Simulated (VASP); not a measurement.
Runs of VASP 6.6.1 on PmF3. The structure is tetragonal, space group I4/mmm (No. 139). The conventional cell has a = 3.716 Å, b = 3.716 Å, c = 6.503 Å, α = 90.00°, β = 90.00°, γ = 90.00°. F (site symmetry -4m2) has 8 F at 2.47 to 2.63 Å and 4 Pm at 2.47 Å as nearest neighbours. Around F (site symmetry 4/mmm) lie 8 F at 2.47 Å and 4 Pm at 2.63 Å. Pm (site symmetry 4/mmm) has 12 F at 2.47 to 2.63 Å as nearest neighbours. The cell comes from a database or a generator and needn't be the stable form of this composition.

```csv
level,spin,U,fixed moment (μB),gap on the mesh (eV),pressure (GPa),moment (μB)
r2SCAN+U,"collinear, ferromagnetic start",Pm f U = 5 eV,-,4.78,1.6,4.00
r2SCAN+U,"collinear, random start",Pm f U = 5 eV,-,4.78,1.6,4.00
r2SCAN,"collinear, ferromagnetic start",-,-,2.32,(a),4.00
r2SCAN+U,"collinear, ferromagnetic start",Pm f U = 5 eV,4,-,1.6,4.00
```

Alike in all rows: task single point; potentials or basis VASP PAW PBE potentials, release 64 (F, Pm); cell as given; k mesh 7 × 7 × 7; cutoff (eV) 520; smearing gaussian 0.05 eV.

Q: Fill in the values left out.

A: (a) 0.2.

Caveats: the magnetic or orbital state may not be the lowest; the PAW data sets were made with another functional, which shifts forces and pressure a little; spin-orbit coupling is left out, which moves the levels of the heavy elements; an odd mesh through Γ misses points on the zone boundary, where band edges often lie (some runs); without U or exact exchange the f levels are misplaced, which can shift volumes (some runs); the total moment is fixed, so each spin has its own Fermi level (some runs).

A k mesh can miss the band edges, and the runs leave out spin-orbit coupling on Pm.

Wall-clock times with 4 atoms in the input: r2SCAN single point, 3.3 min; r2SCAN+U single point (3 runs), 3 to 4.7 min each. They ran on one MPI rank of Intel Xeon 6975P-C (Granite Rapids). Launch command: `mpirun -np 1 vasp_std > vasp.out`. This isn't a like-for-like benchmark. The hosts were shared with other jobs.
